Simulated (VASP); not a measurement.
Crystal: TaP.

```xyz
4
Lattice="-1.6625 1.6625 5.7007 1.6625 -1.6625 5.7007 1.6625 1.6625 -5.7007" Properties=species:S:1:pos:R:3 pbc="T T T"
Ta    0.0000    0.0000    8.5463
Ta    1.6625    0.0000    5.6960
P     0.0000    0.0000    1.8974
P     0.0000    1.6625    4.7477
```

The cell is a database's computed one.

- Program: VASP 6.6.1
- Task: relaxation of cell and atoms
- Functional: PBEsol
- Dispersion: D4
- Potentials or basis: VASP PAW PBE potentials, release 64 (Ta_pv, P)
- Cutoff: 600 eV
- k mesh: 11 × 11 × 11
- Occupations: fermi-dirac, width 0.05 eV
- Spin: no spin polarisation

At the start: pressure -6.1 GPa; volume 15.76 Å³/atom.

**Question.** How do energy, volume and symmetry change on relaxing?

**Answer.** Over 9 steps the energy falls by 9.1 meV/atom and the volume is 15.31 Å³/atom (-2.9 %); space group I4_1md (No. 109, to 0.05 Å).

Step by step:
```csv
step,energy change (eV),largest force (eV/Å),pressure (GPa),volume (Å³)
1,0.0000,0.0141,-6.12,63.02
2,0.1252,0.0624,15.36,57.70
3,-0.0351,0.0270,-0.08,61.27
4,-0.0351,0.0272,0.01,61.24
5,-0.0351,0.0275,0.14,61.20
6,-0.0364,0.0393,0.16,61.17
7,-0.0365,0.0419,0.16,61.16
8,-0.0365,0.0114,-0.30,61.28
9,-0.0366,0.0110,-0.14,61.23
```

Final structure:
```yaml
crystal:
  lattice:
    - [-1.65100, 1.65100, 5.61546]
    - [1.65100, -1.65100, 5.61546]
    - [1.65100, 1.65100, -5.61546]
  atoms:
    - { symbol: Ta, position: [0.74934, 0.74934, 0.00000] }
    - { symbol: Ta, position: [0.49934, 0.99934, 0.50000] }
    - { symbol: P, position: [0.16667, 0.16667, 0.00000] }
    - { symbol: P, position: [0.91667, 0.41667, 0.50000] }
```

Caveat: the PAW data sets were made with another functional, which shifts forces and pressure a little; pairwise dispersion overbinds metals, which lowers pressure and volume.

Timing: the PBEsol+D4 cell relaxation behind this (4 atoms in its input) took 17 min of wall time on one MPI rank of Intel Xeon 6975P-C (Granite Rapids). The command was `mpirun -np 1 vasp_std > vasp.out`. The host was shared, so the time is rough.
